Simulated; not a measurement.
**Step by step: BAs, 30 steps of 2.0 fs from 500 K**

Computed with an electronic-structure code, DFT, PBEsol, all-electron LAPW, scalar-relativistic.

Command: `dft run input.yaml --threads 2 --pin off --max-ram 4096MiB --backend cpu --events-out ev --progress --plain --runs-dir out` The run took 16 min on 2 threads of AMD EPYC 7R43 64-Core Processor (Zen 3) (shared host), peak memory 0.68 GiB.

```yaml
crystal:
  lattice:
    - [0.0, 4.777, 4.777]
    - [2.3885, 0.0, 2.3885]
    - [2.3885, 2.3885, 0.0]
  atoms:
    - { symbol: B, position: [0.0, 0.0, 0.0] }
    - { symbol: B, position: [0.5, 0.0, 0.0] }
    - { symbol: As, position: [0.125, 0.25, 0.25] }
    - { symbol: As, position: [0.625, 0.25, 0.25] }
kpoints:
  mp_grid: { grid: [4, 7, 7] }
scf:
  occupations: { method: fermi_dirac, width: 0.08 }
hamiltonian:
  xc: pbesol
  pseudopotentials: { kind: all_electron, lapw: { basis_error: 0.001 } }
output:
  forces: true
  stress: true
md:
  timestep: 2.0
  n_steps: 30
  ensemble: nve
  temperature: 500
  initial_velocities: maxwell_boltzmann
  seed: 737021
```

The geometry is COD entry 9008833, unchecked; take it as a test cell.

Each frame lists Cartesian positions (Å) and forces (eV/Å). Free energies count from the first step, -124307.7038 eV.

Step 0 (t = 0.0 fs): E = 0.0 meV, T = 500 K, conserved energy 0.0 meV

```
B     0.0000    0.0000    0.0000     0.000   0.000   0.000
B     0.0000    2.3885    2.3885     0.000   0.000   0.000
As    1.1943    1.1943    1.1943     0.000   0.000   0.000
As    1.1943    3.5827    3.5827     0.000   0.000   0.000
```

Step 1 (t = 2.0 fs): E = +9.2 meV, T = 477 K, conserved energy +0.2 meV

```
B     0.0127   -0.0173    0.0093    -0.179   0.355  -0.145
B    -0.0004    2.4040    2.3851    -0.037  -0.327   0.039
As    1.1963    1.2001    1.1932     0.078  -0.260   0.208
As    1.1904    3.5772    3.5830     0.138   0.233  -0.101
```

Step 2 (t = 4.0 fs): E = +34.3 meV, T = 413 K, conserved energy +0.6 meV

```
B     0.0247   -0.0333    0.0182    -0.327   0.677  -0.266
B    -0.0009    2.4183    2.3819    -0.066  -0.633   0.071
As    1.1984    1.2057    1.1922     0.131  -0.496   0.387
As    1.1867    3.5718    3.5832     0.262   0.451  -0.192
```

Step 3 (t = 6.0 fs): E = +68.7 meV, T = 326 K, conserved energy +1.2 meV

```
B     0.0356   -0.0469    0.0261    -0.441   0.949  -0.361
B    -0.0017    2.4304    2.3789    -0.086  -0.896   0.096
As    1.2006    1.2111    1.1914     0.163  -0.697   0.532
As    1.1831    3.5666    3.5832     0.365   0.643  -0.268
```

Step 4 (t = 8.0 fs): E = +104.4 meV, T = 235 K, conserved energy +1.7 meV

```
B     0.0449   -0.0571    0.0327    -0.523   1.158  -0.434
B    -0.0028    2.4392    2.3762    -0.100  -1.101   0.118
As    1.2028    1.2162    1.1909     0.180  -0.857   0.641
As    1.1796    3.5617    3.5832     0.444   0.800  -0.325
```

Step 5 (t = 10.0 fs): E = +133.3 meV, T = 162 K, conserved energy +2.0 meV

```
B     0.0524   -0.0632    0.0377    -0.575   1.295  -0.488
B    -0.0042    2.4441    2.3740    -0.110  -1.234   0.137
As    1.2051    1.2208    1.1907     0.190  -0.975   0.711
As    1.1764    3.5573    3.5830     0.496   0.914  -0.360
```

Step 6 (t = 12.0 fs): E = +149.4 meV, T = 120 K, conserved energy +2.2 meV

```
B     0.0578   -0.0647    0.0410    -0.601   1.354  -0.526
B    -0.0060    2.4447    2.3722    -0.119  -1.289   0.155
As    1.2076    1.2249    1.1909     0.199  -1.047   0.743
As    1.1735    3.5533    3.5825     0.521   0.981  -0.371
```

Step 7 (t = 14.0 fs): E = +149.8 meV, T = 119 K, conserved energy +2.2 meV

```
B     0.0610   -0.0613    0.0424    -0.603   1.336  -0.550
B    -0.0083    2.4406    2.3710    -0.126  -1.261   0.173
As    1.2101    1.2285    1.1915     0.210  -1.074   0.737
As    1.1708    3.5498    3.5819     0.519   0.999  -0.359
```

Step 8 (t = 16.0 fs): E = +134.9 meV, T = 157 K, conserved energy +2.0 meV

```
B     0.0621   -0.0532    0.0419    -0.584   1.241  -0.558
B    -0.0110    2.4320    2.3704    -0.133  -1.153   0.190
As    1.2127    1.2315    1.1924     0.224  -1.056   0.693
As    1.1684    3.5469    3.5812     0.493   0.968  -0.324
```

Step 9 (t = 18.0 fs): E = +108.5 meV, T = 224 K, conserved energy +1.6 meV

```
B     0.0611   -0.0406    0.0394    -0.542   1.074  -0.546
B    -0.0141    2.4193    2.3705    -0.137  -0.971   0.203
As    1.2155    1.2340    1.1937     0.236  -0.995   0.610
As    1.1662    3.5444    3.5802     0.444   0.892  -0.267
```

Step 10 (t = 20.0 fs): E = +77.0 meV, T = 304 K, conserved energy +1.1 meV

```
B     0.0582   -0.0242    0.0349    -0.476   0.843  -0.508
B    -0.0178    2.4031    2.3714    -0.136  -0.726   0.209
As    1.2184    1.2359    1.1953     0.240  -0.892   0.489
As    1.1643    3.5424    3.5791     0.372   0.775  -0.191
```

Step 11 (t = 22.0 fs): E = +48.0 meV, T = 378 K, conserved energy +0.6 meV

```
B     0.0536   -0.0048    0.0286    -0.381   0.558  -0.438
B    -0.0220    2.3844    2.3729    -0.126  -0.435   0.205
As    1.2214    1.2374    1.1972     0.226  -0.749   0.331
As    1.1626    3.5408    3.5779     0.282   0.626  -0.098
```

Step 12 (t = 24.0 fs): E = +28.5 meV, T = 427 K, conserved energy +0.3 meV

```
B     0.0476    0.0166    0.0207    -0.257   0.234  -0.334
B    -0.0266    2.3641    2.3752    -0.103  -0.116   0.186
As    1.2245    1.2386    1.1993     0.186  -0.572   0.139
As    1.1610    3.5396    3.5767     0.174   0.454   0.008
```

Step 13 (t = 26.0 fs): E = +24.1 meV, T = 438 K, conserved energy +0.1 meV

```
B     0.0407    0.0389    0.0117    -0.102  -0.114  -0.193
B    -0.0315    2.3434    2.3782    -0.065   0.211   0.150
As    1.2277    1.2394    1.2014     0.112  -0.368  -0.080
As    1.1595    3.5385    3.5754     0.056   0.271   0.123
```

Step 14 (t = 28.0 fs): E = +36.7 meV, T = 406 K, conserved energy +0.2 meV

```
B     0.0334    0.0607    0.0019     0.077  -0.466  -0.021
B    -0.0367    2.3234    2.3817    -0.012   0.525   0.097
As    1.2310    1.2400    1.2034     0.003  -0.147  -0.317
As    1.1580    3.5376    3.5743    -0.069   0.088   0.242
```

Step 15 (t = 30.0 fs): E = +64.4 meV, T = 335 K, conserved energy +0.6 meV

```
B     0.0265    0.0809   -0.0079     0.270  -0.801   0.170
B    -0.0420    2.3053    2.3855     0.054   0.805   0.029
As    1.2343    1.2406    1.2053    -0.135   0.078  -0.556
As    1.1565    3.5368    3.5732    -0.190  -0.082   0.358
```

Step 16 (t = 32.0 fs): E = +101.4 meV, T = 241 K, conserved energy +1.1 meV

```
B     0.0204    0.0982   -0.0171     0.459  -1.096   0.363
B    -0.0470    2.2901    2.3895     0.127   1.035  -0.049
As    1.2375    1.2412    1.2070    -0.288   0.287  -0.778
As    1.1549    3.5359    3.5723    -0.298  -0.227   0.463
```

Step 17 (t = 34.0 fs): E = +138.9 meV, T = 146 K, conserved energy +1.7 meV

```
B     0.0160    0.1116   -0.0250     0.620  -1.327   0.537
B    -0.0516    2.2785    2.3933     0.197   1.203  -0.127
As    1.2405    1.2419    1.2082    -0.435   0.461  -0.960
As    1.1531    3.5349    3.5717    -0.381  -0.337   0.551
```

Step 18 (t = 36.0 fs): E = +167.2 meV, T = 75 K, conserved energy +2.2 meV

```
B     0.0139    0.1202   -0.0310     0.730  -1.473   0.670
B    -0.0555    2.2713    2.3966     0.256   1.296  -0.198
As    1.2434    1.2429    1.2089    -0.556   0.581  -1.083
As    1.1512    3.5337    3.5714    -0.431  -0.405   0.611
```

Step 19 (t = 38.0 fs): E = +178.7 meV, T = 45 K, conserved energy +2.4 meV

```
B     0.0143    0.1237   -0.0346     0.772  -1.518   0.743
B    -0.0585    2.2687    2.3992     0.295   1.312  -0.253
As    1.2459    1.2442    1.2091    -0.630   0.631  -1.130
As    1.1490    3.5323    3.5714    -0.438  -0.425   0.640
```

Step 20 (t = 40.0 fs): E = +170.5 meV, T = 66 K, conserved energy +2.2 meV

```
B     0.0175    0.1216   -0.0355     0.736  -1.455   0.750
B    -0.0605    2.2708    2.4009     0.309   1.247  -0.287
As    1.2481    1.2458    1.2087    -0.647   0.603  -1.096
As    1.1466    3.5306    3.5717    -0.398  -0.395   0.632
```

Step 21 (t = 42.0 fs): E = +145.3 meV, T = 130 K, conserved energy +1.7 meV

```
B     0.0233    0.1144   -0.0338     0.628  -1.290   0.692
B    -0.0613    2.2773    2.4016     0.294   1.106  -0.297
As    1.2500    1.2477    1.2077    -0.610   0.500  -0.984
As    1.1440    3.5288    3.5723    -0.312  -0.317   0.589
```

Step 22 (t = 44.0 fs): E = +110.8 meV, T = 217 K, conserved energy +1.1 meV

```
B     0.0313    0.1026   -0.0296     0.462  -1.036   0.584
B    -0.0611    2.2878    2.4012     0.256   0.898  -0.287
As    1.2516    1.2499    1.2062    -0.532   0.335  -0.810
As    1.1412    3.5268    3.5732    -0.185  -0.197   0.514
```

Step 23 (t = 46.0 fs): E = +77.0 meV, T = 303 K, conserved energy +0.5 meV

```
B     0.0410    0.0871   -0.0233     0.261  -0.715   0.442
B    -0.0599    2.3015    2.3998     0.198   0.634  -0.261
As    1.2529    1.2522    1.2043    -0.432   0.125  -0.593
As    1.1383    3.5248    3.5744    -0.028  -0.044   0.413
```

Step 24 (t = 48.0 fs): E = +53.4 meV, T = 363 K, conserved energy +0.1 meV

```
B     0.0517    0.0690   -0.0155     0.051  -0.356   0.286
B    -0.0581    2.3174    2.3975     0.131   0.334  -0.224
As    1.2540    1.2546    1.2021    -0.329  -0.109  -0.355
As    1.1354    3.5227    3.5758     0.147   0.131   0.293
```

Step 25 (t = 50.0 fs): E = +46.0 meV, T = 382 K, conserved energy +0.1 meV

```
B     0.0625    0.0497   -0.0066    -0.148   0.016   0.132
B    -0.0558    2.3346    2.3944     0.062   0.016  -0.181
As    1.2549    1.2570    1.1997    -0.240  -0.346  -0.114
As    1.1326    3.5206    3.5774     0.326   0.314   0.163
```

Step 26 (t = 52.0 fs): E = +56.3 meV, T = 356 K, conserved energy +0.3 meV

```
B     0.0728    0.0304    0.0028    -0.320   0.375  -0.012
B    -0.0532    2.3518    2.3906     0.000  -0.299  -0.133
As    1.2557    1.2592    1.1973    -0.176  -0.570   0.116
As    1.1300    3.5187    3.5790     0.496   0.494   0.030
```

Step 27 (t = 54.0 fs): E = +81.2 meV, T = 292 K, conserved energy +0.7 meV

```
B     0.0819    0.0125    0.0121    -0.454   0.698  -0.142
B    -0.0507    2.3679    2.3863    -0.052  -0.589  -0.083
As    1.2564    1.2611    1.1949    -0.138  -0.769   0.325
As    1.1276    3.5171    3.5807     0.644   0.659  -0.100
```

Step 28 (t = 56.0 fs): E = +114.5 meV, T = 208 K, conserved energy +1.2 meV

```
B     0.0895   -0.0029    0.0209    -0.549   0.968  -0.257
B    -0.0483    2.3819    2.3818    -0.089  -0.836  -0.030
As    1.2570    1.2625    1.1927    -0.123  -0.933   0.506
As    1.1256    3.5158    3.5823     0.761   0.801  -0.220
```

Step 29 (t = 58.0 fs): E = +148.1 meV, T = 122 K, conserved energy +1.7 meV

```
B     0.0950   -0.0149    0.0288    -0.604   1.171  -0.359
B    -0.0463    2.3930    2.3771    -0.113  -1.026   0.028
As    1.2575    1.2635    1.1907    -0.126  -1.055   0.657
As    1.1239    3.5150    3.5838     0.844   0.911  -0.326
```

Step 30 (t = 60.0 fs): E = +174.7 meV, T = 55 K, conserved energy +2.0 meV

```
B     0.0984   -0.0227    0.0354    -0.626   1.298  -0.450
B    -0.0447    2.4004    2.3726    -0.126  -1.148   0.092
As    1.2580    1.2640    1.1891    -0.139  -1.134   0.773
As    1.1227    3.5146    3.5851     0.891   0.984  -0.414
```

Task: What is the mean temperature over the last 16 frames?

Result: 209 K; so short a run of so small a cell isn't equilibrated.
